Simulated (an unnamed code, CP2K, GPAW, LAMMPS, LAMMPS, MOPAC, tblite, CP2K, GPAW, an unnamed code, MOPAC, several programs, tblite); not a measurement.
# What cheap methods get right for GaN

GaN is computed with 13 methods, from the cheapest up to r2SCAN.

Method: no spin polarisation, static lattice; gaps from single points on the cell relaxed beforehand with r²SCAN, in LAMMPS, MOPAC, tblite, CP2K, GPAW, the unnamed code (versions at each run).

2 further runs of the same task are left out: 1 that didn't finish, 1 set aside as unsound or not needed.

**The experiment to reproduce.**

From a printed reference work, textbook, for a bulk crystal of GaN at 0 K: band gap 3.299 eV (direct).

The results are compared with them further down.

### Step 1. The structure to begin with

It takes space group F-43m (No. 216, cubic). The conventional cell has a = 4.498 Å, b = 4.498 Å, c = 4.498 Å, α = 90.00°, β = 90.00°, γ = 90.00°. Around Ga (site symmetry -43m) lie 4 N at 1.95 Å. N (site symmetry -43m) has 4 Ga at 1.95 Å as nearest neighbours.

As a file:

```cif
data_structure
_symmetry_space_group_name_H-M 'F-43m'
_symmetry_Int_Tables_number 216
_cell_length_a 4.4979
_cell_length_b 4.4979
_cell_length_c 4.4979
_cell_angle_alpha 90.000
_cell_angle_beta 90.000
_cell_angle_gamma 90.000
_cell_volume 91.00
loop_
_atom_site_label
_atom_site_type_symbol
_atom_site_symmetry_multiplicity
_atom_site_Wyckoff_symbol
_atom_site_fract_x
_atom_site_fract_y
_atom_site_fract_z
_atom_site_occupancy
Ga1 Ga 4 a 0.00000 0.00000 0.00000 1
N1 N 4 c 0.25000 0.25000 0.25000 1
```

The structure type (database structure) is imposed and need not be the compound's stable one.

### Step 2. GaN.tersoff (force field, LAMMPS 22 Jul 2025 update 4)

A classical potential has no electrons, so it gives no gap; it was fitted to a limited set of data, and other properties can be far off.

Contents of data.lmp:

```
crystal

2 atoms
2 atom types

0.0 3.18049932 xlo xhi
0.0 2.75439321 ylo yhi
0.0 2.59686682 zlo zhi
1.59024966 1.59024966 0.91813107 xy xz yz

Masses

1 69.7230
2 14.0070

Atoms

1 1 3.18049932 3.67252428 2.59686682
2 2 4.77074898 2.75439321 1.94765012
```

Contents of in.lmp:

```
units metal
boundary p p p
atom_style atomic
read_data data.lmp
pair_style tersoff
pair_coeff * * GaN.tersoff Ga N
thermo_style custom step pe press pxx pyy pzz pyz pxz pxy vol fmax
thermo_modify format float %.8f
dump 1 all custom 1 dump.lmp id type x y z fx fy fz
dump_modify 1 sort id format float %.8f
run 0
```

Started as:

```console
$ lmp -in in.lmp -log none -nocite
```

Output:

```text
using 1 OpenMP thread(s) per MPI task
Reading data file ...
  triclinic box = (0 0 0) to (3.1804993 2.7543932 2.5968668) with tilt (1.5902497 1.5902497 0.91813107)
WARNING: Triclinic box skew is large. LAMMPS will run inefficiently. (src/src/domain.cpp:221)
  1 by 1 by 1 MPI processor grid
  reading atoms ...
  2 atoms
  read_data CPU = 0.000 seconds
WARNING: No fixes with time integration, atoms won't move
Neighbor list info ...
  max neighbors/atom: 2000, page size: 100000
  master list distance cutoff = 5.1
  ghost atom cutoff = 5.1
  binsize = 2.55, bins = 3 2 2
  1 neighbor lists, perpetual/occasional/extra = 1 0 0
  (1) pair tersoff, perpetual
      attributes: full, newton on
      pair build: full/bin/atomonly
      stencil: full/bin/3d
      bin: standard
Setting up Verlet run ...
  Unit style    : metal
  Current step  : 0
  Time step     : 0.001
Per MPI rank memory allocation (min/avg/max) = 3.083 | 3.083 | 3.083 Mbytes
   Step         PotEng         Press           Pxx            Pyy            Pzz            Pyz            Pxz            Pxy           Volume          Fmax
         0  -9.05560764 835.85847925 835.86325980 835.86039701 835.85178094 0.00068477 -0.00000000 0.00000000 22.74945116 0.00000012
Loop time of 1.841e-06 on 1 procs for 0 steps with 2 atoms

54.3% CPU use with 1 MPI tasks x 1 OpenMP threads

MPI task timing breakdown:
Section |  min time  |  avg time  |  max time  |%varavg| %total
---------------------------------------------------------------
Pair    | 0          | 0          | 0          |   0.0 |  0.00
Neigh   | 0          | 0          | 0          |   0.0 |  0.00
Comm    | 0          | 0          | 0          |   0.0 |  0.00
Output  | 0          | 0          | 0          |   0.0 |  0.00
Modify  | 0          | 0          | 0          |   0.0 |  0.00
Other   |            | 1.841e-06  |            |       |100.00

Nlocal:              2 ave           2 max           2 min
Histogram: 1 0 0 0 0 0 0 0 0 0
Nghost:            187 ave         187 max         187 min
Histogram: 1 0 0 0 0 0 0 0 0 0
Neighs:              0 ave           0 max           0 min
Histogram: 1 0 0 0 0 0 0 0 0 0
FullNghs:           92 ave          92 max          92 min
Histogram: 1 0 0 0 0 0 0 0 0 0

Total # of neighbors = 92
Ave neighs/atom = 46
Neighbor list builds = 0
Dangerous builds = 0
```

It took 0.19 s on 1 thread of Arm Neoverse V1, shared host; peak memory 0.03 GiB.

Pressure 0.1 GPa.

### Step 3. GaN.tersoff: relaxing cell and atoms

data.lmp is that of step 2.

Contents of in.lmp:

```
units metal
boundary p p p
atom_style atomic
read_data data.lmp
pair_style tersoff
pair_coeff * * GaN.tersoff Ga N
thermo_style custom step pe press pxx pyy pzz pyz pxz pxy vol fmax
thermo_modify format float %.8f
dump 1 all custom 10 dump.lmp id type x y z fx fy fz
dump_modify 1 sort id format float %.8f
thermo 10
fix 1 all box/relax tri 0.0 vmax 0.001
min_style cg
minimize 0.0 1.0e-6 400 4000
minimize 0.0 1.0e-6 400 4000
unfix 1
undump 1
write_dump all custom end.lmp id type x y z modify sort id format float %.8f
run 0
```

Started as:

```console
$ lmp -in in.lmp -log none -nocite
```

Output:

```text
using 1 OpenMP thread(s) per MPI task
Reading data file ...
  triclinic box = (0 0 0) to (3.1804993 2.7543932 2.5968668) with tilt (1.5902497 1.5902497 0.91813107)
WARNING: Triclinic box skew is large. LAMMPS will run inefficiently. (src/src/domain.cpp:221)
  1 by 1 by 1 MPI processor grid
  reading atoms ...
  2 atoms
  read_data CPU = 0.000 seconds
Neighbor list info ...
  max neighbors/atom: 2000, page size: 100000
  master list distance cutoff = 5.1
  ghost atom cutoff = 5.1
  binsize = 2.55, bins = 3 2 2
  1 neighbor lists, perpetual/occasional/extra = 1 0 0
  (1) pair tersoff, perpetual
      attributes: full, newton on
      pair build: full/bin/atomonly
      stencil: full/bin/3d
      bin: standard
Setting up cg style minimization ...
  Unit style    : metal
  Current step  : 0
WARNING: Energy due to 6 extra global DOFs will be included in minimizer energies
 (src/src/min.cpp:222)
Per MPI rank memory allocation (min/avg/max) = 4.208 | 4.208 | 4.208 Mbytes
   Step         PotEng         Press           Pxx            Pyy            Pzz            Pyz            Pxz            Pxy           Volume          Fmax
         0  -9.05560764 835.85847925 835.86325980 835.86039701 835.85178094 0.00068477 -0.00000000 0.00000000 22.74945116 0.00000012
        10  -9.05561002 -1.76691692 -2.92215099 -0.61163432 -1.76696544 1.22062140 -0.71410015 -1.80489360 22.75859750 0.00001464
        16  -9.05561002 -0.00199047 -0.00651668 0.00246264 -0.00191737 0.00391383 0.00891094 -0.00189460 22.75857820 0.00000012
Loop time of 0.000369371 on 1 procs for 16 steps with 2 atoms

28.7% CPU use with 1 MPI tasks x 1 OpenMP threads

Minimization stats:
  Stopping criterion = force tolerance
  Energy initial, next-to-last, final =
     -9.05560764173783  -9.05561002163508   -9.0556100216351
  Force two-norm initial, final = 0.020556726 3.0351545e-07
  Force max component initial, final = 0.011868499 1.5500505e-07
  Final line search alpha, max atom move = 1 1.5500505e-07
  Iterations, force evaluations = 16 32

MPI task timing breakdown:
Section |  min time  |  avg time  |  max time  |%varavg| %total
---------------------------------------------------------------
Pair    | 0.00013209 | 0.00013209 | 0.00013209 |   0.0 | 35.76
Neigh   | 0          | 0          | 0          |   0.0 |  0.00
Comm    | 2.6759e-05 | 2.6759e-05 | 2.6759e-05 |   0.0 |  7.24
Output  | 2.6731e-05 | 2.6731e-05 | 2.6731e-05 |   0.0 |  7.24
Modify  | 0          | 0          | 0          |   0.0 |  0.00
Other   |            | 0.0001838  |            |       | 49.76

Nlocal:              2 ave           2 max           2 min
Histogram: 1 0 0 0 0 0 0 0 0 0
Nghost:            187 ave         187 max         187 min
Histogram: 1 0 0 0 0 0 0 0 0 0
Neighs:              0 ave           0 max           0 min
Histogram: 1 0 0 0 0 0 0 0 0 0
FullNghs:           92 ave          92 max          92 min
Histogram: 1 0 0 0 0 0 0 0 0 0

Total # of neighbors = 92
Ave neighs/atom = 46
Neighbor list builds = 0
Dangerous builds = 0
Setting up cg style minimization ...
  Unit style    : metal
  Current step  : 16
WARNING: Energy due to 6 extra global DOFs will be included in minimizer energies
 (src/src/min.cpp:222)
Per MPI rank memory allocation (min/avg/max) = 5.459 | 5.459 | 5.459 Mbytes
   Step         PotEng         Press           Pxx            Pyy            Pzz            Pyz            Pxz            Pxy           Volume          Fmax
        16  -9.05561002 -0.00199046 -0.00651666 0.00246265 -0.00191737 0.00391383 0.00891094 -0.00189459 22.75857820 0.00000012
        17  -9.05561002 0.00078347 0.00344897 -0.00184193 0.00074336 0.00765743 0.00092306 -0.01020201 22.75857817 0.00000003
Loop time of 5.0036e-05 on 1 procs for 1 steps with 2 atoms

30.0% CPU use with 1 MPI tasks x 1 OpenMP threads

Minimization stats:
  Stopping criterion = force tolerance
  Energy initial, next-to-last, final =
     -9.05561002163507  -9.05561002163507   -9.0556100216351
  Force two-norm initial, final = 3.0353247e-07 2.1614453e-07
  Force max component initial, final = 1.5502576e-07 1.6733612e-07
  Final line search alpha, max atom move = 1 1.6733612e-07
  Iterations, force evaluations = 1 2

MPI task timing breakdown:
Section |  min time  |  avg time  |  max time  |%varavg| %total
---------------------------------------------------------------
Pair    | 1.4297e-05 | 1.4297e-05 | 1.4297e-05 |   0.0 | 28.57
Neigh   | 0          | 0          | 0          |   0.0 |  0.00
Comm    | 2.732e-06  | 2.732e-06  | 2.732e-06  |   0.0 |  5.46
Output  | 0          | 0          | 0          |   0.0 |  0.00
Modify  | 0          | 0          | 0          |   0.0 |  0.00
Other   |            | 3.301e-05  |            |       | 65.97

Nlocal:              2 ave           2 max           2 min
Histogram: 1 0 0 0 0 0 0 0 0 0
Nghost:            187 ave         187 max         187 min
Histogram: 1 0 0 0 0 0 0 0 0 0
Neighs:              0 ave           0 max           0 min
Histogram: 1 0 0 0 0 0 0 0 0 0
FullNghs:           92 ave          92 max          92 min
Histogram: 1 0 0 0 0 0 0 0 0 0

Total # of neighbors = 92
Ave neighs/atom = 46
Neighbor list builds = 0
Dangerous builds = 0
WARNING: No fixes with time integration, atoms won't move
Setting up Verlet run ...
  Unit style    : metal
  Current step  : 17
  Time step     : 0.001
Per MPI rank memory allocation (min/avg/max) = 3.083 | 3.083 | 3.083 Mbytes
   Step         PotEng         Press           Pxx            Pyy            Pzz            Pyz            Pxz            Pxy           Volume          Fmax
        17  -9.05561002 0.00078347 0.00344897 -0.00184193 0.00074336 0.00765743 0.00092306 -0.01020201 22.75857817 0.00000003
Loop time of 9.87e-07 on 1 procs for 0 steps with 2 atoms

0.0% CPU use with 1 MPI tasks x 1 OpenMP threads

MPI task timing breakdown:
Section |  min time  |  avg time  |  max time  |%varavg| %total
---------------------------------------------------------------
Pair    | 0          | 0          | 0          |   0.0 |  0.00
Neigh   | 0          | 0          | 0          |   0.0 |  0.00
Comm    | 0          | 0          | 0          |   0.0 |  0.00
Output  | 0          | 0          | 0          |   0.0 |  0.00
Modify  | 0          | 0          | 0          |   0.0 |  0.00
Other   |            | 9.87e-07   |            |       |100.00

Nlocal:              2 ave           2 max           2 min
Histogram: 1 0 0 0 0 0 0 0 0 0
Nghost:            187 ave         187 max         187 min
Histogram: 1 0 0 0 0 0 0 0 0 0
Neighs:              0 ave           0 max           0 min
Histogram: 1 0 0 0 0 0 0 0 0 0
FullNghs:           92 ave          92 max          92 min
Histogram: 1 0 0 0 0 0 0 0 0 0

Total # of neighbors = 92
Ave neighs/atom = 46
Neighbor list builds = 0
Dangerous builds = 0
```

Run time: 0.12 s. Hardware: 1 thread of Arm Neoverse V1, shared host; peak memory 0.03 GiB.

The volume goes from 11.37 to 11.38 Å³ an atom.

Further single points at scaled volumes (its own cell, shape and fractional coordinates held; logs not shown):

```tsv
volume (Å³/atom)	energy (meV/atom, from the lowest)
10.70	29.9
11.04	7.0
11.38	0.0
11.72	6.3
12.06	23.8
```

A third-order Birch-Murnaghan fit gives V₀ = 11.38 Å³ an atom and B₀ = 208 GPa, with shape and fractional coordinates held.

### Step 4. PM6 (semi-empirical, MOPAC 23.2.5)

The gap of PM6 and PM7 is a difference of Hartree-Fock-like orbital energies, with no screening; it often comes out too large, and it hangs on the parameters.

Contents of run.mop:

```
PM6 1SCF GRADIENTS AUX(PRECISION=6) THREADS=1
crystal as a cluster of 2x2x2 conventional cells

Ga 6.746858 1 0.000000 1 -6.746858 1
N 1.124476 1 3.373429 1 -3.373429 1
Ga 2.248953 1 0.000000 1 -6.746858 1
N 5.622382 1 3.373429 1 -3.373429 1
Ga 4.497905 1 2.248953 1 -6.746858 1
N 7.871334 1 5.622382 1 -3.373429 1
Ga 6.746858 1 4.497905 1 -6.746858 1
N 1.124476 1 7.871334 1 -3.373429 1
Ga 4.497905 1 0.000000 1 -4.497905 1
N 7.871334 1 3.373429 1 -1.124476 1
Ga 6.746858 1 2.248953 1 -4.497905 1
N 1.124476 1 5.622382 1 -1.124476 1
Ga 6.746858 1 0.000000 1 -2.248953 1
N 1.124476 1 3.373429 1 -7.871334 1
Ga 0.000000 1 2.248953 1 -6.746858 1
N 3.373429 1 5.622382 1 -3.373429 1
Ga 2.248953 1 4.497905 1 -6.746858 1
N 5.622382 1 7.871334 1 -3.373429 1
Ga 4.497905 1 6.746858 1 -6.746858 1
N 7.871334 1 1.124476 1 -3.373429 1
Ga 0.000000 1 0.000000 1 -4.497905 1
N 3.373429 1 3.373429 1 -1.124476 1
Ga 2.248953 1 2.248953 1 -4.497905 1
N 5.622382 1 5.622382 1 -1.124476 1
Ga 4.497905 1 4.497905 1 -4.497905 1
N 7.871334 1 7.871334 1 -1.124476 1
Ga 6.746858 1 6.746858 1 -4.497905 1
N 1.124476 1 1.124476 1 -1.124476 1
Ga 2.248953 1 0.000000 1 -2.248953 1
N 5.622382 1 3.373429 1 -7.871334 1
Ga 4.497905 1 2.248953 1 -2.248953 1
N 7.871334 1 5.622382 1 -7.871334 1
Ga 6.746858 1 4.497905 1 -2.248953 1
N 1.124476 1 7.871334 1 -7.871334 1
Ga 4.497905 1 0.000000 1 0.000000 1
N 7.871334 1 3.373429 1 -5.622382 1
Ga 6.746858 1 2.248953 1 0.000000 1
N 1.124476 1 5.622382 1 -5.622382 1
Ga 0.000000 1 6.746858 1 -6.746858 1
N 3.373429 1 1.124476 1 -3.373429 1
Ga 0.000000 1 4.497905 1 -4.497905 1
N 3.373429 1 7.871334 1 -1.124476 1
Ga 2.248953 1 6.746858 1 -4.497905 1
N 5.622382 1 1.124476 1 -1.124476 1
Ga 0.000000 1 2.248953 1 -2.248953 1
N 3.373429 1 5.622382 1 -7.871334 1
Ga 2.248953 1 4.497905 1 -2.248953 1
N 5.622382 1 7.871334 1 -7.871334 1
Ga 4.497905 1 6.746858 1 -2.248953 1
N 7.871334 1 1.124476 1 -7.871334 1
Ga 0.000000 1 0.000000 1 0.000000 1
N 3.373429 1 3.373429 1 -5.622382 1
Ga 2.248953 1 2.248953 1 0.000000 1
N 5.622382 1 5.622382 1 -5.622382 1
Ga 4.497905 1 4.497905 1 0.000000 1
N 7.871334 1 7.871334 1 -5.622382 1
Ga 6.746858 1 6.746858 1 0.000000 1
N 1.124476 1 1.124476 1 -5.622382 1
Ga 0.000000 1 6.746858 1 -2.248953 1
N 3.373429 1 1.124476 1 -7.871334 1
Ga 0.000000 1 4.497905 1 0.000000 1
N 3.373429 1 7.871334 1 -5.622382 1
Ga 2.248953 1 6.746858 1 0.000000 1
N 5.622382 1 1.124476 1 -5.622382 1
Tv 8.995811 1 0.000000 1 0.000000 1
Tv 0.000000 1 0.000000 1 -8.995811 1
Tv 0.000000 1 8.995811 1 0.000000 1
```

Started as:

```console
$ mopac run.mop
```

Output, cut to the lines that bear on the results:

```text
[...]
           Empirical Formula: N32 Ga32  =    64 atoms
[...]
     SCF FIELD WAS ACHIEVED
[...]
                                                       MOPAC v23.2.5 Linux
          FINAL HEAT OF FORMATION =       1500.32810 KCAL/MOL =    6277.37276 KJ/MOL
          H.o.F. per unit cell    =         46.88525 KCAL, for 32 unit cells, unit cell = N1 Ga1
          GRADIENT NORM           =       1117.02565          =       139.62821 PER ATOM
          IONIZATION POTENTIAL    =          9.737393 EV
          HOMO LUMO ENERGIES (EV) =         -9.737 -4.839
          NO. OF FILLED LEVELS    =        128
          MOLECULAR WEIGHT        =       2679.7344         POINT GROUP:  C3v
          VOLUME OF UNIT CELL     =        727.983 CUBIC ANGSTROMS
          DENSITY                 =          6.113 GRAMS/CC
                              A   =          8.996 ANGSTROMS
                              B   =          8.996 ANGSTROMS
                              C   =          8.996 ANGSTROMS
[...]
              NET ATOMIC CHARGES AND DIPOLE CONTRIBUTIONS
  ATOM NO.   TYPE          CHARGE      No. of ELECS.   s-Pop       p-Pop
    1         Ga           0.244337        2.7557     1.09342     1.66224
    2          N          -0.244285        5.2443     1.53227     3.71201
    3         Ga           0.244364        2.7556     1.09322     1.66241
    4          N          -0.244248        5.2442     1.53232     3.71193
    5         Ga           0.244330        2.7557     1.09321     1.66246
    6          N          -0.244328        5.2443     1.53223     3.71209
    7         Ga           0.244301        2.7557     1.09341     1.66229
    8          N          -0.244377        5.2444     1.53219     3.71219
    9         Ga           0.244329        2.7557     1.09322     1.66246
   10          N          -0.244377        5.2444     1.53219     3.71219
   11         Ga           0.244330        2.7557     1.09321     1.66246
   12          N          -0.244374        5.2444     1.53219     3.71218
[...]
 * JOB ENDED NORMALLY *
[...]
```

Gap 4.90 eV. The 64 atoms of the cluster fold only a few k-points onto the zone centre, so gap and energy may not be converged in the cluster's size. The energy is far off (a heat of formation of +23 kcal/mol an atom): the parameters don't suit this compound.

### Step 5. GFN2-xTB (tight binding, tblite 0.8.0)

Contents of run.py:

```python
import json
from ase import Atoms
from ase.build import make_supercell
from ase.units import Bohr, GPa, Hartree
from tblite.interface import Calculator

atoms = Atoms(['Ga', 'N'],
              cell=[[0.0, 2.248953, 2.248953], [2.248953, 0.0, 2.248953], [2.248953, 2.248953, 0.0]],
              scaled_positions=[[0.0, -0.0, -0.0], [0.75, 0.75, 0.75]],
              pbc=True)
cluster = make_supercell(atoms, [[-2, 2, 2], [-2, -2, 2], [2, -2, 2]])
calc = Calculator('GFN2-xTB', cluster.numbers, cluster.positions / Bohr, lattice=cluster.cell[:] / Bohr, periodic=cluster.pbc)
calc.set('temperature', 0.02 / Hartree)
calc.set('max-iter', 150)
res = calc.singlepoint()
levels = res.get('orbital-energies') * Hartree
nv = round(res.get('orbital-occupations').sum() / 2)
cells = len(cluster) // len(atoms)
out = {'energy_per_cell': res.get('energy') * Hartree / cells, 'homo': levels[nv - 1], 'lumo': levels[nv],
       'stress': (-res.get('virial') * Hartree / cluster.get_volume() / GPa).tolist(), 'charges': res.get('charges')[:len(atoms)].tolist(), 'electrons': 2 * nv / cells}
json.dump(out, open('results.json', 'w'))
for key, value in out.items():
    print(key, value)
```

Started as:

```console
$ python run.py
```

Output:

```text
------------------------------------------------------------
  cycle        total energy    energy error   density error
------------------------------------------------------------
      1     -124.7856670675  -1.2534845E+02   3.7718134E-01
      2     -126.4112498610  -1.6255828E+00   1.8486126E-01
      3     -128.2294567292  -1.8182069E+00   1.8726974E-01
      4     -134.0864791654  -5.8570224E+00   5.6022056E-02
      5     -133.8420048126   2.4447435E-01   5.1179130E-02
      6     -134.4250939753  -5.8308916E-01   4.9066811E-03
      7     -134.4251781264  -8.4151088E-05   4.9180764E-03
      8     -134.4270322073  -1.8540810E-03   3.9478060E-03
      9     -134.4302978802  -3.2656729E-03   5.3969653E-04
     10     -134.4303235770  -2.5696747E-05   2.1515034E-05
     11     -134.4303236235  -4.6541004E-08   2.1769543E-06
------------------------------------------------------------

energy_per_cell -114.31360717188356
homo -11.574427795703384
lumo -9.646895616038488
stress [[-4.876032117090829, -5.495141182459943e-07, 5.495155642126333e-07], [-5.495141177394212e-07, -4.876032117089683, 5.495179319284523e-07], [5.495155640716038e-07, 5.495179318623211e-07, -4.876032117091372]]
charges [0.33704827044379376, -0.3370411292427393]
electrons 8.0
```

Gap 1.93 eV; pressure -4.9 GPa. The 64 atoms of the cluster fold only a few k-points onto the zone centre, so gap and energy may not be converged in the cluster's size.

Further single points at scaled volumes (the reference cell, shape and fractional coordinates held; logs not shown):

```tsv
volume (Å³/atom)	energy (meV/atom, from the lowest)
10.01	36.2
10.69	0.0
11.37	5.1
12.06	37.8
12.74	90.0
```

A third-order Birch-Murnaghan fit gives V₀ = 10.93 Å³ an atom and B₀ = 134 GPa, with shape and fractional coordinates held.

[end of part 1 of 2]
